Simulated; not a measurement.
## Li₈HfO₆, one structure, two calculations

Cell: a Materials Project structure (computed, not necessarily an observed phase), atoms as given.

```cif
data_Li8HfO6
_symmetry_space_group_name_H-M 'P6_3cm'
_symmetry_Int_Tables_number 185
_cell_length_a 5.7235
_cell_length_b 5.7235
_cell_length_c 10.9114
_cell_angle_alpha 90.000
_cell_angle_beta 90.000
_cell_angle_gamma 120.000
loop_
_atom_site_label
_atom_site_type_symbol
_atom_site_symmetry_multiplicity
_atom_site_Wyckoff_symbol
_atom_site_fract_x
_atom_site_fract_y
_atom_site_fract_z
Li1 Li 6 c 0.6779 0.6779 0.2685
Li2 Li 6 c 0.5907 0.5907 0.6273
Li5 Li 4 b 0.6667 0.3333 0.9073
Hf Hf 2 a 0.0000 0.0000 0.4956
O19 O 6 c 0.6706 0.6706 0.4485
O21 O 4 b 0.6667 0.3333 0.7129
O22 O 2 a 0.0000 0.0000 0.6766
```

One atom of each set is listed.

First run. Method: Kohn–Sham DFT, PBE, plane waves and PAW, scalar-relativistic, 420 eV cutoff, Γ-centred 5×5×2 k-points, Fermi–Dirac smearing 0.02 eV.

| site | V_zz (10²¹ V/m²) | η |
| --- | --- | --- |
| Li1 | -0.12 | 0.71 |
| Li2 | 0.37 | 0.59 |
| Li5 | 0.051 | 0.00 |
| Hf | 17.77 | 0.00 |
| O19 | 1.47 | 0.28 |
| O21 | -0.15 | 0.00 |
| O22 | -0.16 | 0.00 |

Second run. The same atoms and settings, except that the functional is r2SCAN and the cutoff is 500 eV.

Q: Given the first result, estimate the second.

A: 

| site | V_zz | η | change of V_zz |
| --- | --- | --- | --- |
| Li1 | -0.13 | 0.67 | -0.01 |
| Li2 | 0.38 | 0.59 | +0.01 |
| Li5 | 0.052 | 0.00 | 0.00 |
| Hf | 18.11 | 0.00 | +0.34 |
| O19 | 1.45 | 0.38 | -0.02 |
| O21 | -0.053 | 0.00 | +0.10 |
| O22 | -0.17 | 0.00 | -0.01 |

The largest change of V_zz is on Hf, from 17.77 to 18.11. In per cent, |V_zz| changes by +2 on Hf, -1 on O (all sites that start above 0.5).

Without spin–orbit coupling the gradients at and beside Hf can be off by some per cent, at some sites by more. With these PAW files V_zz is typically within 2 to 3 % of all-electron values, but misses above 10 % occur on Li.

Of two timed runs behind this (inputs of 30 atoms), the shorter took 31 s of wall time and the longer 60 s, on one thread of Intel Xeon 6975P-C (Granite Rapids). Launch command: `dft run input.yaml --threads 1 --pin off --max-ram 2560MiB --backend cpu --events-out ev --progress --plain --runs-dir out`. The hosts were shared with other jobs. The program was a development build.
